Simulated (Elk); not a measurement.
**Density of states of Eu**

```cif
data_structure
_symmetry_space_group_name_H-M 'Im-3m'
_symmetry_Int_Tables_number 229
_cell_length_a 4.4876
_cell_length_b 4.4876
_cell_length_c 4.4876
_cell_angle_alpha 90.000
_cell_angle_beta 90.000
_cell_angle_gamma 90.000
_cell_volume 90.37
loop_
_atom_site_label
_atom_site_type_symbol
_atom_site_symmetry_multiplicity
_atom_site_Wyckoff_symbol
_atom_site_fract_x
_atom_site_fract_y
_atom_site_fract_z
_atom_site_occupancy
Eu1 Eu 2 a 0.00000 0.00000 0.00000 1
```

The runs use the primitive cell with vectors (-2.244, 2.244, 2.244), (2.244, -2.244, 2.244), (2.244, 2.244, -2.244) Å, to which the k mesh refers.

The cell is the one relaxed in the Materials Project (mp-20071), not relaxed further here; entries there can be hypothetical.

Semilocal functionals without a Hubbard term describe localised f shells poorly; where the shell is localised, the real material differs.

Runs of this kind can end on a higher state of the open shell or of the magnetic order, so this needn't be the ground state of the method.

Spin–orbit coupling is left out, though it moves levels of the heavy atoms by tenths of an eV or more.

Level of theory: DFT, PBE, all-electron APW+lo, Dirac cores, scalar-relativistic bands (Elk 11.2.3 with local patches).

The runs use a Γ-centred 10×10×10 k mesh, Fermi–Dirac smearing of 0.0272 eV, R·Kmax = 8 on the mean sphere radius, lmax = 10, spin-polarised from start moments Eu up, ending with a cell moment of 7.51 μB; no run of a second program bears this one out, and levels, gaps and moments can depend on Elk's basis and start.

(1) Which of the resolved shells contributes most within 0.3 eV of the Fermi level?

(2) Where is the centre of the filled Eu f states between -15 eV and the top of the filled states?

(3) Tabulate the density of states.

Results:

(1) Eu d, with 26 % of all states there; Eu f follows with 5 %.

(2) -0.85 eV from the Fermi level.

(3) States per eV and cell, averaged over 0.6 eV, from -4.4 to 1.8 eV, with energies (bin centres) from the Fermi level; empty bins are left out. The partial columns, the largest 3 alone, are parts inside the muffin-tin spheres by angular momentum, or the part between the spheres (interstitial), summed over atoms of an element and both spins.
| E (eV) | spin-up | spin-down | Eu f | interstitial | Eu d |
| --- | --- | --- | --- | --- | --- |
| -4.2 | 0.03 | 0.00 | 0.00 | 0.02 | 0.00 |
| -3.6 | 0.08 | 0.00 | 0.00 | 0.07 | 0.00 |
| -3.0 | 0.14 | 0.05 | 0.00 | 0.15 | 0.00 |
| -2.4 | 0.21 | 0.10 | 0.00 | 0.24 | 0.01 |
| -1.9 | 0.40 | 0.15 | 0.01 | 0.41 | 0.05 |
| -1.3 | 3.62 | 0.24 | 2.95 | 0.69 | 0.12 |
| -0.7 | 9.38 | 0.43 | 8.66 | 0.88 | 0.19 |
| -0.1 | 0.81 | 0.55 | 0.10 | 0.86 | 0.31 |
| 0.5 | 1.41 | 0.43 | 0.08 | 1.11 | 0.58 |
| 1.0 | 0.81 | 1.16 | 0.05 | 1.17 | 0.67 |
| 1.6 | 0.33 | 1.22 | 0.04 | 0.86 | 0.59 |

Timing: the Elk run behind this took 2.5 min of wall time on one thread of Arm Neoverse N1. The command was `OMP_NUM_THREADS=1 elk`. The host was shared with other jobs, which can slow a run.
